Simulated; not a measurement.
# TbO2 (Fm-3m): further runs

One crystal, TbO2, is run at these levels: LDA+U; tasks: projected density of states.

Program: an electronic-structure code. These are calculated values, not measurements. Logs are shortened: lines on timing, memory, paths and dates and some standing lists are left out, and cuts for length are marked.

## 1. Starting point

The structure is cubic, space group Fm-3m (No. 225). Conventional cell: a = 5.220 Å, b = 5.220 Å, c = 5.220 Å, α = 90.00°, β = 90.00°, γ = 90.00°. Tb (site symmetry m-3m) has 8 O at 2.26 Å as nearest neighbours. Around O (site symmetry -43m) lie 4 Tb at 2.26 Å.

## 2. Projected density of states, LDA+U, collinear spin, ferromagnetic start

The input, input.yaml:

```yaml
crystal:
  lattice:
    - [0.0, 2.61, 2.61]
    - [2.61, 0.0, 2.61]
    - [2.61, 2.61, 0.0]
  atoms:
    - { symbol: Tb, position: [0.0, 0.0, 0.0], spin: 6.0 }
    - { symbol: O, position: [0.75, 0.75, 0.75] }
    - { symbol: O, position: [0.25, 0.25, 0.25] }
hamiltonian:
  xc: lda
  pseudopotentials: { kind: paw }
  hubbard: { sites: [{ species: Tb, l: f, u_eff: 2.0 }] }
magnetization:
  spin_polarized: true
kpoints:
  mp_grid: { grid: [9, 9, 9] }
scf:
  occupations: { method: fermi_dirac, width: 0.05 }
  n_extra_bands: 7
output:
  forces: true
  stress: true
  eigenvalues: true
  dos: { projected: true, de: 0.05, nscf_kmesh: { grid: [14, 14, 14] } }
```

Potentials or basis: built-in PAW.

The run is started by

```sh
dft run input.yaml --threads 2 --pin off --max-ram 5632MiB --backend cpu --events-out ev --progress --plain --runs-dir out
```

Log:

```text
Warning: RAYON_NUM_THREADS=2 ignored (pool sized by the plan → 2); use --threads N
Tb: projections on atomic orbitals take those of the free atom [Kr 4d10] 4f9 5s2 5p6 5d0 6s2, of charge +0.00 (hamiltonian.pseudopotentials.projection_atoms); the dataset's partial waves leave at most 4.5e-4 of an orbital's norm unspanned inside its sphere
O: projections on atomic orbitals take those of the free atom [He] 2s2 2p4, of charge +0.00 (hamiltonian.pseudopotentials.projection_atoms); the dataset's partial waves leave at most 1.9e-8 of an orbital's norm unspanned inside its sphere
scf.n_extra_bands = 7 over 16 filled bands (N_el = 31.0): the run solves 23 bands
Engine: dft, aarch64-unknown-linux-gnu
Pseudopotentials: kind: paw
Pseudopotential: Tb, paw, valence charge 19, recommended cutoff 420 eV (normal), Tb.paw
Pseudopotential: O, paw, valence charge 6, recommended cutoff 420 eV (normal), O.paw
Functional definition: SPW92
  exchange = slater_x
  correlation = pw_c
Crystal: 3 atoms, lattice volume = 35.559 Å³
Basis set: ecut = 420 eV, 725 PW (Γ)
Bands: 26, of which v1, the nominal top of the filled ones, is band 16 counted from 1 (15 counted from 0)
Symmetry: 48 space group operations
Space group: Fm-3m (ITA 225), of the structure as read, at distance tolerance 3.3e-5 Å
Magnetic group: BNS 225.116 (UNI 1618), of the structure as read, at distance tolerance 3.3e-5 Å
k-points: 35 of 729
Non-local potential: Tb, projectors of the file, l = 0: 3, l = 1: 2, l = 2: 2, l = 3: 3
Non-local potential: O, projectors of the file, l = 0: 2, l = 1: 2, l = 2: 1
PAW form: soft (Blöchl's): semilocal exchange-correlation on the pseudo side does not see the compensation charge
PAW frozen core: Tb, regenerated for the run's functional, and the local potential with it (the file was generated under x = pbe(κ = 0.804, μ = 0.2195149727645171), c = pbe(β = 0.06672455060314922))
PAW frozen core: O, regenerated for the run's functional, and the local potential with it (the file was generated under x = pbe(κ = 0.804, μ = 0.2195149727645171), c = pbe(β = 0.06672455060314922))
PAW one-centre angular grid: Tb, 590 points (default); XC on 64 Gauss nodes
PAW one-centre angular grid: O, 110 points (default); XC on 64 Gauss nodes
Initial density: superposition of atomic densities (chi_scale 0.1, normalization cell)
Initial wavefunctions: pseudopotential atomic-orbital guess
Functional: x = slater, c = lda
SCF iter   1: F=—  HF=-10849.765858 eV  |F-HF|=—  |Δ(HF+E_count)|=         —  Δρ=1.33e-1 (↑7.91e-2 ↓1.33e-1)  dr2=1.19e1  dr2_m=1.22e0  M=6.397 μB ∫|m|=6.397 μB  β_m=0.30  ethr=3.10e-3  ⟨swp⟩=5.8  Hψ=7945  notcnv=0  defer=15
preconditioner: auto → Kerker (q_TF=auto, 2.667 Å⁻¹)  [metal: Δε(μ)=0.067 eV  Ē_g=16.981 eV  σ=0.050 eV  W_gap=0.32  n_scr=14 (ndim 8)  ℏωp=33.5 eV  f_vac=0.000  D(μ)=1.01/eV (n_scr^D=8)]
spin=Collinear: Kerker preconditioning applied to the charge; magnetization (m = ρ↑ − ρ↓) channel mixes plain (no charge-response kernel on spin).
[... 29 lines left out ...]
iter 18 met the thresholds in force, and the SCF goes on: an eigenvalue changes by 0.92 meV, over its tolerance of 0.50 meV (output.eigenvalues, Limitations)
SCF iter  18: F=-10848.116472 eV  HF=-10848.116472 eV  |F-HF|=2.06e-8  |Δ(HF+E_count)|=   6.71e-8  Δρ=8.98e-6 (↑2.51e-6 ↓8.98e-6)  dr2=3.90e-8  dr2_m=6.09e-9  M=6.998 μB ∫|m|=6.998 μB  β_m=0.87  ethr=3.23e-10  ⟨swp⟩=6.1  Hψ=6997  notcnv=0
SCF iter  19: F=-10848.116472 eV  HF=-10848.116472 eV  |F-HF|=1.09e-11  |Δ(HF+E_count)|=  6.40e-10  Δρ=1.39e-6 (↑9.31e-7 ↓1.39e-6)  dr2=2.25e-9  dr2_m=8.62e-11  M=6.998 μB ∫|m|=6.998 μB  ethr=1.26e-10  ⟨swp⟩=2.9  Hψ=4594  notcnv=0
SCF 1 converged in 19 iterations: F = -10848.116472 eV  dr2 = 2.25e-9
NSCF: frozen V_eff on 104 k-points
SCF converged after 27 iterations (8 of them in the search for the orbital order of the open f shells)
an eigenvalue changed by more than its tolerance at an iteration that met the thresholds in force, so the SCF went on 1 time: the last check found none over its tolerance
Magnetization: 6.9976 μB (18.9988 up, 12.0012 down)
Absolute magnetization: 6.9978 μB (∫|ρ↑−ρ↓|, with the PAW one-centre terms)
Spin contamination: 0.0044 ħ² per cell (⟨S²⟩ above its minimum at these occupations)
Per-site moments (μB) at R_I (Å): [(6.313053790134654, 0.9323846003494212), (0.28340300177766864, 0.9323846003494212), (0.28340300177766914, 0.9323846003494212)]
Free energy (F): -10848.116472 eV
Harris-Foulkes:  -10848.116472 eV  (|F-HF|=1.09e-11)
Internal energy: -10848.115747 eV  (E = F + TS)
E sigma→0 (E₀):  -10848.116110 eV
Entropy (-TS):   -0.000725 eV (-0.242 meV/atom)
Fermi energy:    12.575493 eV
--- Per-component energies (eV) ---
  E_band       = 37.883572
  E_kinetic    = 720.893304
  E_local      = -2985.277066  (includes V_loc(G=0)·N_el)
  E_nonlocal   = 732.127297
  E_hartree    = 1156.691637
  E_xc         = -342.614017
  E_vxc        = -403.667951  (∫ρ·V_xc dr)
  E_hubbard    = 0.696177  (on-site DFT+U / exact-exchange correction)
  E_vhub       = -6.315887  (the Hubbard potential's part of the band-sum identity)
  E_paw        = -6781.460486  (= ΣΔE_a)
  E_vpaw       = -333.262420  (= ΣTr[D̂ρ^β])
  E_aug_tail   = 0.004965  (compensation charges beyond the density's cutoff)
  E_ewald      = -3350.798673
  E_core_change = 1.621114  (= ΣΔE_core)
  E_smearing   = -0.000725  (= −TS)
  E_closure    = -0.000000  (closes the sum)
  Σ components = -10848.116472   (vs F -10848.116472, Δ=0.00e0)
--- Forces (eV/Å), atoms counted from 1 ---
  atom   1  Tb    -0.00000000     0.00000000     0.00000000
  atom   2  O      0.00000000    -0.00000000    -0.00000000
  atom   3  O      0.00000000     0.00000000    -0.00000000
  max |Σ_I F_I| component: 9.25e-18 eV/Å
--- Stress (GPa, compression-positive) ---
       -2.711890      -0.000000       0.000000
        0.000000      -2.711890       0.000000
        0.000000      -0.000000      -2.711890
  P = ⅓ Tr σ = -2.7119 GPa (-27.119 kbar)
--- Band table (eV; the first three rows and the last of 70) ---
  k-point 0 ↑: bands = ["-32.9812", "-9.0966", "-9.0966", "-9.0966", "-5.1557", "-3.1343", "6.2092", "6.2092", "6.2092", "6.3458", "6.3458", "6.3458", "6.7227", "7.6495", "7.6495", "7.6495", "12.0581", "12.0581", "12.0581", "17.4732", "17.4732", "18.6866", "23.8240"]
  k-point 1 ↑: bands = ["-32.9751", "-9.2996", "-9.1101", "-9.1101", "-4.8869", "-3.2218", "6.2155", "6.2172", "6.2172", "6.3198", "6.3198", "6.3461", "6.6008", "7.7918", "7.7918", "8.0790", "11.7737", "11.8862", "11.8862", "17.6637", "17.6637", "19.1012", "23.3790"]
  k-point 2 ↑: bands = ["-32.9594", "-9.7273", "-9.1438", "-9.1438", "-4.3894", "-3.3144", "6.2267", "6.2267", "6.2397", "6.2880", "6.2880", "6.3468", "6.4649", "8.1210", "8.1210", "8.9814", "11.1500", "11.5391", "11.5391", "18.0259", "18.0259", "19.8128", "22.7275"]
  k-point 34 ↓: bands = ["-30.2783", "-8.5732", "-8.2959", "-7.5423", "-2.5835", "-2.2471", "8.5162", "9.0591", "10.5678", "10.9085", "11.3389", "11.7954", "12.9081", "12.9950", "12.9968", "13.2961", "13.3163", "13.3411", "13.8600", "18.5145", "19.7021", "21.4455", "21.6577"]
Occupation matrices written to <dir>
```

dos.tsv:

```text
# E-E_F[eV]	g_bin_mean(E)[states/eV]	N(E)	g_bin_mean_up(E)	g_bin_mean_dn(E)	N_up(E)	N_dn(E)
# format = dft-dos/2
# fermi_ev = 12.574020
# fermi_mp_grid = 14 14 14
# fermi_mp_shift = 0 0 0
# nscf_kmesh_grid = 14 14 14
# nscf_kmesh_shift = 0 0 0
# g_bin_mean(E): the states in a bin one row spacing wide, centred on E, divided by that spacing. States that the method places at a single energy (under output.dos.method: tetrahedron, those of a tetrahedron whose four corners have one energy) are counted whole in the row whose bin holds that energy (on the edge of two bins, in the lower row). The sum of g_bin_mean over a run of rows, times the row spacing, is the number of states from half a spacing under the first of them to half a spacing over the last (a plain sum, not the trapezoid rule).
-46.055259	0.000000e0	0.000000e0	0.000000e0	0.000000e0	0.000000e0	0.000000e0
-46.005259	0.000000e0	0.000000e0	0.000000e0	0.000000e0	0.000000e0	0.000000e0
-45.955259	0.000000e0	0.000000e0	0.000000e0	0.000000e0	0.000000e0	0.000000e0
-45.905259	0.000000e0	0.000000e0	0.000000e0	0.000000e0	0.000000e0	0.000000e0
-45.855259	0.000000e0	0.000000e0	0.000000e0	0.000000e0	0.000000e0	0.000000e0
-45.805259	0.000000e0	0.000000e0	0.000000e0	0.000000e0	0.000000e0	0.000000e0
[... 1171 lines left out ...]
12.794741	0.000000e0	4.600000e1	0.000000e0	0.000000e0	2.300000e1	2.300000e1
12.844741	0.000000e0	4.600000e1	0.000000e0	0.000000e0	2.300000e1	2.300000e1
```

Run time: 23 s. Hardware: 2 threads of Arm Neoverse V2, shared host; peak memory 0.39 GiB.

What came out:

| Quantity | Value |
| --- | --- |
| Free energy | -10848.1165 eV |
| Pressure | -2.7 GPa |
| Band gap on the k mesh | 0.40 eV, indirect (least direct gap 0.50 eV) |
| Net moment | 7.00 μB per cell |
| Absolute moment | 7.00 μB per cell |
| Site moments | Tb +6.31; O +0.28 μB |

States per cell in windows of 1 eV (zero at the valence-band top; states under -8 eV left out):
```tsv
from (eV)	up	down	Tb 4f down	Tb 4f up	O 2p up	O 2p down	Tb 5d up	Tb 5d down
-8.0	0.00	0.00	0.00	0.00	0.00	0.00	0.00	0.00
-7.0	6.93	0.00	0.00	6.78	0.05	0.00	0.02	0.00
-6.0	0.11	0.00	0.00	0.07	0.02	0.00	0.01	0.00
-5.0	0.88	0.31	0.00	0.02	0.59	0.20	0.23	0.08
-4.0	1.27	1.56	0.04	0.02	0.95	1.10	0.25	0.36
-3.0	1.04	1.30	0.12	0.01	0.86	0.97	0.10	0.14
-2.0	1.49	1.66	0.46	0.01	1.32	1.08	0.10	0.08
-1.0	1.30	1.18	0.28	0.01	1.22	0.83	0.03	0.04
0.0	0.00	5.66	5.20	0.00	0.00	0.36	0.00	0.03
1.0	0.00	1.34	0.84	0.00	0.00	0.46	0.00	0.01
2.0	0.00	0.00	0.00	0.00	0.00	0.00	0.00	0.00
3.0	0.00	0.00	0.00	0.00	0.00	0.00	0.00	0.00
4.0	0.03	0.00	0.00	0.00	0.01	0.00	0.02	0.00
5.0	1.28	0.37	0.00	0.00	0.18	0.09	1.03	0.25
6.0	0.70	1.15	0.00	0.00	0.04	0.13	0.63	0.98
7.0	0.31	0.56	0.00	0.00	0.02	0.03	0.11	0.45
```

Eigenvalues of the final occupation matrices:
```csv
site,spin,trace,eigenvalues
site 1,1,6.94,0.99 0.99 0.99 0.99 0.99 0.99 0.99
site 1,2,0.76,0.04 0.05 0.05 0.12 0.12 0.12 0.27
```

Caveat: the magnetic or orbital state may not be the lowest; odd divisions of the mesh miss points on the zone boundary, where band edges often lie, so the gap on the mesh can be too wide; the pressure holds a Pulay correction of +1.0 GPa for the finite cutoff; spin-orbit coupling is left out, which moves the levels of the heavy elements; the PAW data sets come from PBE, with cores solved anew for the run's functional, which leaves a small shift of forces and pressure.

(Part 1 of 2 ends here.)
